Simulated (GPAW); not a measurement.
# Ti3In (Pm-3m) in GPAW: a series of runs

Runs on Ti3In. Level: PBEsol. Tasks: relaxation of cell and atoms.

Everything below comes from runs of GPAW 26.7.0. Logs are shortened: lines on timing, memory, paths and dates and some standing lists are left out, and cuts for length are marked. The log counts tension as positive stress, the text compression.

## Step 1: The structure

It takes space group Pm-3m (No. 221, cubic). The conventional cell has a = 4.156 Å, b = 4.156 Å, c = 4.156 Å, α = 90.00°, β = 90.00°, γ = 90.00°. In (site symmetry m-3m) has 12 Ti at 2.94 Å as nearest neighbours. Around Ti (site symmetry 4/mmm) lie 4 In at 2.94 Å and 8 Ti at 2.94 Å.

The cell comes from a database or a generator and needn't be the stable form of this composition.

## Step 2: Relaxation of cell and atoms, PBEsol

Contents of run.py:

```python
from ase import Atoms
from ase.filters import FrechetCellFilter
from ase.io import write
from ase.optimize import BFGS
from gpaw import GPAW, PW, setup_paths

setup_paths.insert(0, '.')

atoms = Atoms(['In', 'Ti', 'Ti', 'Ti'],
              cell=[[4.1562282633, 0.0, 0.0],
                    [0.0, 4.1562282633, 0.0],
                    [0.0, 0.0, 4.1562282633]],
              scaled_positions=[[0.0, 0.0, 0.0],
                                [0.5, 0.5, 0.0],
                                [0.5, 0.0, 0.5],
                                [0.0, 0.5, 0.5]],
              pbc=True)

calc = GPAW(mode=PW(600),
            xc='PBEsol',
            kpts={'size': (6, 6, 6), 'gamma': True},
            occupations={'name': 'fermi-dirac', 'width': 0.05},
            nbands=44,
            convergence={'density': 1e-05, 'forces': 0.0001},
            maxiter=150,
            txt='gpaw.txt')
atoms.calc = calc
opt = BFGS(FrechetCellFilter(atoms), trajectory='relax.traj', logfile='-')
done = opt.run(fmax=0.02, steps=60)
calc.write('gs.gpw')
write('result.traj', atoms)
print('Converged:', done)
print('Cell:', atoms.cell.cellpar().round(4))
print('Volume:', round(atoms.get_volume(), 4))
print(atoms.get_scaled_positions().round(5))
```

Potentials or basis: PAW data sets generated in the run's folder for this functional, pw.

Run with:

```console
$ gpaw-setup -f PBEsol In Ti
$ OMP_NUM_THREADS=1 python run.py
```

gpaw.txt:

```text
__  _  _
 | _ |_)|_||  |
 |__||  | ||/\| - 26.7.0

Input parameters:
  mode=PW(ecut=600.0),
  convergence={'density': 1e-05, 'forces': 0.0001},
  kpts=MonkhorstPack(size=(6, 6, 6), gamma=True),
  maxiter=150,
  nbands=44,
  occupations=Occupations(name='fermi-dirac', width=0.05),
  xc=XC(name='PBEsol')

Diagonalizing LCAO Hamiltonian
Converting LCAO to pw mode
    .---------.
   /|         |
  / |         |
 *  |         |
 | Ti         |
 |  .---------.
 | /  Tii    /
 |/         /
 In--------*

Atoms  # Å, Bohr magnetons
|   | symbol |        x |        y |        z |    initial magnetic moments |
|---|--------|----------|----------|----------|-----------------------------|
| 0 |     In | 0.000000 | 0.000000 | 0.000000 | ( 0.0000,  0.0000,  0.0000) |
| 1 |     Ti | 2.078114 | 2.078114 | 0.000000 | ( 0.0000,  0.0000,  0.0000) |
| 2 |     Ti | 2.078114 | 0.000000 | 2.078114 | ( 0.0000,  0.0000,  0.0000) |
| 3 |     Ti | 0.000000 | 2.078114 | 2.078114 | ( 0.0000,  0.0000,  0.0000) |

Unit cell  # Å
| periodic |        x |        y |        z |  lengths |    angles |
|----------|----------|----------|----------|----------|-----------|
|      yes | 4.156228 | 0.000000 | 0.000000 | 4.156228 | 90.000000 |
|      yes | 0.000000 | 4.156228 | 0.000000 | 4.156228 | 90.000000 |
|      yes | 0.000000 | 0.000000 | 4.156228 | 4.156228 | 90.000000 |

Number of symmetries: 48
Symmetry operations  # r_c * U_cc + t_c -> r_c
|    | kind |            matrix            |
|----|------|------------------------------|
|  0 |  E   |  1, 0, 0,  0, 1, 0,  0, 0, 1 |
|  1 |  σ   |  1, 0, 0,  0, 1, 0,  0, 0,-1 |
|  2 |  σ   |  1, 0, 0,  0, 0, 1,  0, 1, 0 |
|  3 |  C4  |  1, 0, 0,  0, 0, 1,  0,-1, 0 |
|  4 |  C4  |  1, 0, 0,  0, 0,-1,  0, 1, 0 |
|  5 |  σ   |  1, 0, 0,  0, 0,-1,  0,-1, 0 |
|  6 |  σ   |  1, 0, 0,  0,-1, 0,  0, 0, 1 |
|  7 |  C2  |  1, 0, 0,  0,-1, 0,  0, 0,-1 |
|  8 |  σ   |  0, 1, 0,  1, 0, 0,  0, 0, 1 |
|  9 |  C2  |  0, 1, 0,  1, 0, 0,  0, 0,-1 |
| 10 |  C3  |  0, 1, 0,  0, 0, 1,  1, 0, 0 |
| 11 |  S6  |  0, 1, 0,  0, 0, 1, -1, 0, 0 |
| 12 |  S6  |  0, 1, 0,  0, 0,-1,  1, 0, 0 |
| 13 |  C3  |  0, 1, 0,  0, 0,-1, -1, 0, 0 |
[... 169 lines left out ...]
SCF iterations
|iter     | |      energy | eigst |  dens |force |
|---------|-|-------------|-------|-------|------|
|iter:   1| |  -26.240620 | +0.01 |       |      |
|iter:   2| |  -26.093720 | -2.14 | -1.30 |      |
|iter:   3| |  -25.986451 | -0.78 | -1.32 |      |
|iter:   4| |  -25.417231 | -1.41 | -1.43 |      |
|iter:   5| |  -25.401415 | -2.94 | -2.01 |      |
|iter:   6| |  -25.404244c| -3.43 | -2.30 |      |
|iter:   7| |  -25.404292c| -4.68 | -3.15 |      |
|iter:   8| |  -25.404302c| -5.72 | -3.76 |      |
|iter:   9| |  -25.404306c| -6.55 | -4.15 |      |
|iter:  10| |  -25.404305c| -7.59c| -4.96 |      |
|iter:  11| |  -25.404305c| -8.06c| -5.55c|      |
|iter:  12| |  -25.404305c| -8.41c| -6.26c|-28.39c|

Converged in 12 steps
Energy contributions relative to reference atoms: (reference = -229495.852166)

Energy contributions:
  Kinetic:          21.213011
  Coulomb:         -18.954675
  Zero:              0.187038
  External:          0.000000
  Xc:              -27.831383
  Entropy:          -0.036592
  Spinorbit:         0.000000
  ----------------------------
  Free energy:     -25.422602
  Extrapolated:    -25.404305

dipole moment: (-27.371185, -27.371185, -27.371185)  # |e|*Ang
[... 26 lines left out ...]
No gap
No difference between direct/indirect transitions

Stress tensor  # eV/Ang^3
|        x |        y |        z |
|----------|----------|----------|
| 0.025441 | 0.000000 | 0.000000 |
| 0.000000 | 0.025441 | 0.000000 |
| 0.000000 | 0.000000 | 0.025441 |

Forces  # eV/Ang
|       x |       y |       z |
|---------|---------|---------|
| 0.00000 | 0.00000 | 0.00000 |  # In   0
| 0.00000 | 0.00000 | 0.00000 |  # Ti   1
| 0.00000 | 0.00000 | 0.00000 |  # Ti   2
| 0.00000 | 0.00000 | 0.00000 |  # Ti   3

Interpolating wave functions to new cell
    .---------.
   /|         |
  / |         |
 *  |         |
 |Ti|         |
 |  .---------.
 | /  Ti     /
 |/    Ti   /
 In--------*

Atoms  # Å, Bohr magnetons
|   | symbol |        x |        y |        z |    initial magnetic moments |
|---|--------|----------|----------|----------|-----------------------------|
| 0 |     In | 0.000000 | 0.000000 | 0.000000 | ( 0.0000,  0.0000,  0.0000) |
| 1 |     Ti | 2.074728 | 2.074728 | 0.000000 | ( 0.0000,  0.0000,  0.0000) |
| 2 |     Ti | 2.074728 | 0.000000 | 2.074728 | ( 0.0000,  0.0000,  0.0000) |
| 3 |     Ti | 0.000000 | 2.074728 | 2.074728 | ( 0.0000,  0.0000,  0.0000) |

Unit cell  # Å
| periodic |        x |        y |        z |  lengths |    angles |
|----------|----------|----------|----------|----------|-----------|
|      yes | 4.149456 | 0.000000 | 0.000000 | 4.149456 | 90.000000 |
|      yes | 0.000000 | 4.149456 | 0.000000 | 4.149456 | 90.000000 |
|      yes | 0.000000 | 0.000000 | 4.149456 | 4.149456 | 90.000000 |

Number of symmetries: 48
Symmetry operations  # r_c * U_cc + t_c -> r_c
|    | kind |            matrix            |
|----|------|------------------------------|
|  0 |  E   |  1, 0, 0,  0, 1, 0,  0, 0, 1 |
|  1 |  σ   |  1, 0, 0,  0, 1, 0,  0, 0,-1 |
|  2 |  σ   |  1, 0, 0,  0, 0, 1,  0, 1, 0 |
|  3 |  C4  |  1, 0, 0,  0, 0, 1,  0,-1, 0 |
|  4 |  C4  |  1, 0, 0,  0, 0,-1,  0, 1, 0 |
|  5 |  σ   |  1, 0, 0,  0, 0,-1,  0,-1, 0 |
|  6 |  σ   |  1, 0, 0,  0,-1, 0,  0, 0, 1 |
|  7 |  C2  |  1, 0, 0,  0,-1, 0,  0, 0,-1 |
|  8 |  σ   |  0, 1, 0,  1, 0, 0,  0, 0, 1 |
|  9 |  C2  |  0, 1, 0,  1, 0, 0,  0, 0,-1 |
| 10 |  C3  |  0, 1, 0,  0, 0, 1,  1, 0, 0 |
| 11 |  S6  |  0, 1, 0,  0, 0, 1, -1, 0, 0 |
| 12 |  S6  |  0, 1, 0,  0, 0,-1,  1, 0, 0 |
| 13 |  C3  |  0, 1, 0,  0, 0,-1, -1, 0, 0 |
[... 161 lines left out ...]
convergence criteria:
- Maximum integral of absolute [dens]ity change: 1e-05 electrons / valence electron
- Maximum change in the atomic [forces] across last 2 cycles: 0.0001 eV/Ang OR
Maximum error relative to the maximum force is below inf
- Maximum [total energy] change in last 3 cyles: 0.0005 eV / valence electron
- Maximum integral of absolute [eigenst]ate change: 4e-08 eV^2 / valence electron
maximum number of iterations: 150

SCF iterations
|iter     | |      energy | eigst |  dens |force |
|---------|-|-------------|-------|-------|------|
|iter:   1| |  -25.414467 | -2.50 |       |      |
|iter:   2| |  -25.413715 | -4.43 | -2.53 |      |
|iter:   3| |  -25.411145c| -3.79 | -2.58 |      |
|iter:   4| |  -25.411176c| -5.47 | -3.41 |      |
|iter:   5| |  -25.411190c| -5.96 | -3.72 |      |
|iter:   6| |  -25.411193c| -6.57 | -4.18 |      |
|iter:   7| |  -25.411193c| -7.72c| -4.95 |      |
|iter:   8| |  -25.411193c| -7.97c| -5.36c|      |
|iter:   9| |  -25.411193c| -8.30c| -5.96c|-24.02c|

Converged in 9 steps
Energy contributions relative to reference atoms: (reference = -229495.852166)

Energy contributions:
  Kinetic:          21.973277
  Coulomb:         -19.514487
  Zero:              0.187074
  External:          0.000000
  Xc:              -28.038822
  Entropy:          -0.036470
  Spinorbit:         0.000000
  ----------------------------
  Free energy:     -25.429428
  Extrapolated:    -25.411193

dipole moment: (-27.328207, -27.328207, -27.328207)  # |e|*Ang
[... 29 lines left out ...]
Stress tensor  # eV/Ang^3
|        x |        y |        z |
|----------|----------|----------|
| 0.022280 | 0.000000 | 0.000000 |
| 0.000000 | 0.022280 | 0.000000 |
| 0.000000 | 0.000000 | 0.022280 |

Forces  # eV/Ang
|        x |        y |        z |
|----------|----------|----------|
| -0.00000 | -0.00000 | -0.00000 |  # In   0
| -0.00000 | -0.00000 |  0.00000 |  # Ti   1
| -0.00000 |  0.00000 | -0.00000 |  # Ti   2
|  0.00000 | -0.00000 | -0.00000 |  # Ti   3

Interpolating wave functions to new cell

         Ti
            Ti
              Ti
       In

Atoms  # Å, Bohr magnetons
|   | symbol |         x |         y |         z |    initial magnetic moments |
|---|--------|-----------|-----------|-----------|-----------------------------|
| 0 |     In | -0.000000 | -0.000000 |  0.000000 | ( 0.0000,  0.0000,  0.0000) |
| 1 |     Ti |  2.051909 |  2.051909 | -0.000000 | ( 0.0000,  0.0000,  0.0000) |
| 2 |     Ti |  2.051909 |  0.000000 |  2.051909 | ( 0.0000,  0.0000,  0.0000) |
| 3 |     Ti |  0.000000 |  2.051909 |  2.051909 | ( 0.0000,  0.0000,  0.0000) |

Unit cell  # Å
| periodic |        x |        y |        z |  lengths |    angles |
|----------|----------|----------|----------|----------|-----------|
|      yes | 4.103817 | 0.000000 | 0.000000 | 4.103817 | 90.000000 |
|      yes | 0.000000 | 4.103817 | 0.000000 | 4.103817 | 90.000000 |
|      yes | 0.000000 | 0.000000 | 4.103817 | 4.103817 | 90.000000 |

Number of symmetries: 48
Symmetry operations  # r_c * U_cc + t_c -> r_c
|    | kind |            matrix            |
|----|------|------------------------------|
|  0 |  E   |  1, 0, 0,  0, 1, 0,  0, 0, 1 |
|  1 |  σ   |  1, 0, 0,  0, 1, 0,  0, 0,-1 |
|  2 |  σ   |  1, 0, 0,  0, 0, 1,  0, 1, 0 |
|  3 |  C4  |  1, 0, 0,  0, 0, 1,  0,-1, 0 |
|  4 |  C4  |  1, 0, 0,  0, 0,-1,  0, 1, 0 |
|  5 |  σ   |  1, 0, 0,  0, 0,-1,  0,-1, 0 |
|  6 |  σ   |  1, 0, 0,  0,-1, 0,  0, 0, 1 |
|  7 |  C2  |  1, 0, 0,  0,-1, 0,  0, 0,-1 |
|  8 |  σ   |  0, 1, 0,  1, 0, 0,  0, 0, 1 |
|  9 |  C2  |  0, 1, 0,  1, 0, 0,  0, 0,-1 |
| 10 |  C3  |  0, 1, 0,  0, 0, 1,  1, 0, 0 |
| 11 |  S6  |  0, 1, 0,  0, 0, 1, -1, 0, 0 |
| 12 |  S6  |  0, 1, 0,  0, 0,-1,  1, 0, 0 |
| 13 |  C3  |  0, 1, 0,  0, 0,-1, -1, 0, 0 |
[... 206 lines left out ...]
|         16 |        -4.805 |     2.000 |
|         17 |         0.758 |     2.000 |
|         18 |         6.180 |     2.000 |
|         19 |         7.765 |     2.000 |
|         20 |         7.765 |     2.000 |
|         21 |         8.184 |     2.000 |
[... 8 lines left out ...]
|         30 |        12.105 |     0.000 |
|         31 |        12.105 |     0.000 |
|        ... |               |           |
|         43 |        20.419 |     0.000 |

No gap
No difference between direct/indirect transitions

Stress tensor  # eV/Ang^3
|         x |         y |         z |
|-----------|-----------|-----------|
| -0.000885 | -0.000000 |  0.000000 |
| -0.000000 | -0.000885 |  0.000000 |
|  0.000000 |  0.000000 | -0.000885 |

Forces  # eV/Ang
|        x |        y |        z |
|----------|----------|----------|
|  0.00000 | -0.00000 |  0.00000 |  # In   0
| -0.00000 | -0.00000 | -0.00000 |  # Ti   1
| -0.00000 |  0.00000 |  0.00000 |  # Ti   2
| -0.00000 | -0.00000 | -0.00000 |  # Ti   3

# Writing to gs.gpw (mode='')
```

Run time: 81 s. Hardware: 1 thread of Intel Xeon Platinum 8488C (Sapphire Rapids), shared host; peak memory 0.25 GiB.

Results:

* Free energy: -25.4452 eV
* Relaxed volume: 17.28 Å³/atom
* Relaxed cell: a = 4.104 Å, b = 4.104 Å, c = 4.104 Å, α = 90.00°, β = 90.00°, γ = 90.00°
* Space group after relaxing (to 0.05 Å): Pm-3m (No. 221)
* Energy gained by relaxing: 5.8 meV/atom
* Ionic steps: 3
* Pressure after relaxing: 0.1 GPa
* Band gap on the k mesh: none (metal or under the smearing width)

Step by step:
```tsv
step	energy change (eV)	largest force (eV/Å)	pressure (GPa)	volume (Å³)
1	0.0000	0.0000	-4.08	71.80
2	-0.0069	0.0000	-3.57	71.45
3	-0.0231	0.0000	0.14	69.11
```

Final structure:
```xyz
4
Lattice="4.1038 0.0000 0.0000 0.0000 4.1038 0.0000 0.0000 0.0000 4.1038" Properties=species:S:1:pos:R:3 pbc="T T T"
In    0.0000    0.0000    0.0000
Ti    2.0519    2.0519    0.0000
Ti    2.0519    0.0000    2.0519
Ti    0.0000    2.0519    2.0519
```

Levels at points of the mesh, in eV from the Fermi level:
| k point | band 21 | band 22 | band 23 | band 24 | band 25 | band 26 | band 27 | band 28 |
| --- | --- | --- | --- | --- | --- | --- | --- | --- |
| (0.00, 0.00, 0.00) | -1.41 | -0.99 | -0.99 | -0.99 | 0.79 | 0.79 | 0.79 | 1.79 |
| (0.50, 0.00, 0.00) | -1.43 | -1.43 | -0.67 | -0.15 | 0.52 | 0.52 | 0.79 | 1.21 |
| (0.50, 0.50, 0.00) | -1.66 | -1.44 | -0.42 | -0.27 | -0.27 | 0.71 | 0.71 | 1.49 |
| (0.50, 0.50, 0.50) | -1.77 | -1.51 | -1.51 | -1.51 | 0.59 | 0.59 | 0.59 | 0.69 |

Caveat: the real-space grid changes only in steps as the cell moves.

## Step 3: Relaxation of cell and atoms, PBEsol, target pressure 2 GPa, at which the enthalpy is minimised

Edit run.py of step 2 so:

```diff
@@ -4,2 +4,3 @@
 from ase.optimize import BFGS
+from ase.units import GPa
 from gpaw import GPAW, PW, setup_paths
@@ -27,3 +28,3 @@
 atoms.calc = calc
-opt = BFGS(FrechetCellFilter(atoms), trajectory='relax.traj', logfile='-')
+opt = BFGS(FrechetCellFilter(atoms, scalar_pressure=2 * GPa), trajectory='relax.traj', logfile='-')
 done = opt.run(fmax=0.02, steps=60)
```

Potentials or basis: PAW data sets generated in the run's folder for this functional, pw.

Run with:

```console
$ gpaw-setup -f PBEsol In Ti
$ OMP_NUM_THREADS=1 python run.py
```

gpaw.txt:

```text
__  _  _
 | _ |_)|_||  |
 |__||  | ||/\| - 26.7.0

Input parameters:
  mode=PW(ecut=600.0),
  convergence={'density': 1e-05, 'forces': 0.0001},
  kpts=MonkhorstPack(size=(6, 6, 6), gamma=True),
  maxiter=150,
  nbands=44,
  occupations=Occupations(name='fermi-dirac', width=0.05),
  xc=XC(name='PBEsol')

Diagonalizing LCAO Hamiltonian
Converting LCAO to pw mode
    .---------.
   /|         |
  / |         |
 *  |         |
 | Ti         |
 |  .---------.
 | /  Tii    /
 |/         /
 In--------*

Atoms  # Å, Bohr magnetons
|   | symbol |        x |        y |        z |    initial magnetic moments |
|---|--------|----------|----------|----------|-----------------------------|
| 0 |     In | 0.000000 | 0.000000 | 0.000000 | ( 0.0000,  0.0000,  0.0000) |
| 1 |     Ti | 2.078114 | 2.078114 | 0.000000 | ( 0.0000,  0.0000,  0.0000) |
| 2 |     Ti | 2.078114 | 0.000000 | 2.078114 | ( 0.0000,  0.0000,  0.0000) |
| 3 |     Ti | 0.000000 | 2.078114 | 2.078114 | ( 0.0000,  0.0000,  0.0000) |

Unit cell  # Å
| periodic |        x |        y |        z |  lengths |    angles |
|----------|----------|----------|----------|----------|-----------|
|      yes | 4.156228 | 0.000000 | 0.000000 | 4.156228 | 90.000000 |
|      yes | 0.000000 | 4.156228 | 0.000000 | 4.156228 | 90.000000 |
|      yes | 0.000000 | 0.000000 | 4.156228 | 4.156228 | 90.000000 |
[... 188 lines left out ...]
SCF iterations
[... 633 lines left out ...]
| -0.014412 | -0.000000 |  0.000000 |
| -0.000000 | -0.014412 |  0.000000 |
|  0.000000 |  0.000000 | -0.014412 |

Forces  # eV/Ang
|        x |        y |        z |
|----------|----------|----------|
| -0.00000 |  0.00000 |  0.00000 |  # In   0
| -0.00000 | -0.00000 |  0.00000 |  # Ti   1
|  0.00000 | -0.00000 | -0.00000 |  # Ti   2
| -0.00000 |  0.00000 |  0.00000 |  # Ti   3

Interpolating wave functions to new cell

         Ti
            Ti
              Ti
       In

Atoms  # Å, Bohr magnetons
|   | symbol |        x |        y |         z |    initial magnetic moments |
|---|--------|----------|----------|-----------|-----------------------------|
| 0 |     In | 0.000000 | 0.000000 | -0.000000 | ( 0.0000,  0.0000,  0.0000) |
| 1 |     Ti | 2.041681 | 2.041681 | -0.000000 | ( 0.0000,  0.0000,  0.0000) |
| 2 |     Ti | 2.041681 | 0.000000 |  2.041681 | ( 0.0000,  0.0000,  0.0000) |
| 3 |     Ti | 0.000000 | 2.041681 |  2.041681 | ( 0.0000,  0.0000,  0.0000) |

Unit cell  # Å
| periodic |         x |        y |         z |  lengths |    angles |
|----------|-----------|----------|-----------|----------|-----------|
|      yes |  4.083362 | 0.000000 |  0.000000 | 4.083362 | 90.000000 |
|      yes |  0.000000 | 4.083362 | -0.000000 | 4.083362 | 90.000000 |
|      yes | -0.000000 | 0.000000 |  4.083362 | 4.083362 | 90.000000 |

Number of symmetries: 48
Symmetry operations  # r_c * U_cc + t_c -> r_c
|    | kind |            matrix            |
|----|------|------------------------------|
|  0 |  E   |  1, 0, 0,  0, 1, 0,  0, 0, 1 |
|  1 |  σ   |  1, 0, 0,  0, 1, 0,  0, 0,-1 |
|  2 |  σ   |  1, 0, 0,  0, 0, 1,  0, 1, 0 |
|  3 |  C4  |  1, 0, 0,  0, 0, 1,  0,-1, 0 |
|  4 |  C4  |  1, 0, 0,  0, 0,-1,  0, 1, 0 |
|  5 |  σ   |  1, 0, 0,  0, 0,-1,  0,-1, 0 |
|  6 |  σ   |  1, 0, 0,  0,-1, 0,  0, 0, 1 |
|  7 |  C2  |  1, 0, 0,  0,-1, 0,  0, 0,-1 |
|  8 |  σ   |  0, 1, 0,  1, 0, 0,  0, 0, 1 |
[... 228 lines left out ...]
No gap
No difference between direct/indirect transitions

Stress tensor  # eV/Ang^3
|         x |         y |         z |
|-----------|-----------|-----------|
| -0.012396 |  0.000000 |  0.000000 |
|  0.000000 | -0.012396 |  0.000000 |
|  0.000000 |  0.000000 | -0.012396 |

Forces  # eV/Ang
|        x |        y |        z |
|----------|----------|----------|
| -0.00000 |  0.00000 |  0.00000 |  # In   0
|  0.00000 |  0.00000 | -0.00000 |  # Ti   1
|  0.00000 | -0.00000 |  0.00000 |  # Ti   2
|  0.00000 | -0.00000 |  0.00000 |  # Ti   3

# Writing to gs.gpw (mode='')
```

It took 1.8 min on 1 thread of Intel Xeon Platinum 8488C (Sapphire Rapids), shared host; peak memory 0.29 GiB.

What came out:

* Free energy: -25.4342 eV
* Relaxed volume: 17.02 Å³/atom
* Relaxed cell: a = 4.083 Å, b = 4.083 Å, c = 4.083 Å, α = 90.00°, β = 90.00°, γ = 90.00°
* Space group after relaxing (to 0.05 Å): Pm-3m (No. 221)
* Energy change on relaxing (the enthalpy is what falls): -3.0 meV/atom
* Ionic steps: 4
* Pressure after relaxing: 2.0 GPa
* Band gap on the k mesh: none (metal or under the smearing width)

Step by step:
```csv
step,energy change (eV),largest force (eV/Å),pressure (GPa),volume (Å³)
1,0.0000,0.0000,-4.08,71.80
2,-0.0099,0.0000,-3.32,71.27
3,-0.0089,0.0000,2.31,67.91
4,-0.0122,0.0000,1.99,68.09
```

Final structure:
```yaml
crystal:
  lattice:
    - [4.08336, 0.00000, 0.00000]
    - [0.00000, 4.08336, 0.00000]
    - [0.00000, 0.00000, 4.08336]
  atoms:
    - { symbol: In, position: [0.00000, 0.00000, 0.00000] }
    - { symbol: Ti, position: [0.50000, 0.50000, 0.00000] }
    - { symbol: Ti, position: [0.50000, 0.00000, 0.50000] }
    - { symbol: Ti, position: [0.00000, 0.50000, 0.50000] }
```

Caveat: the real-space grid changes only in steps as the cell moves.
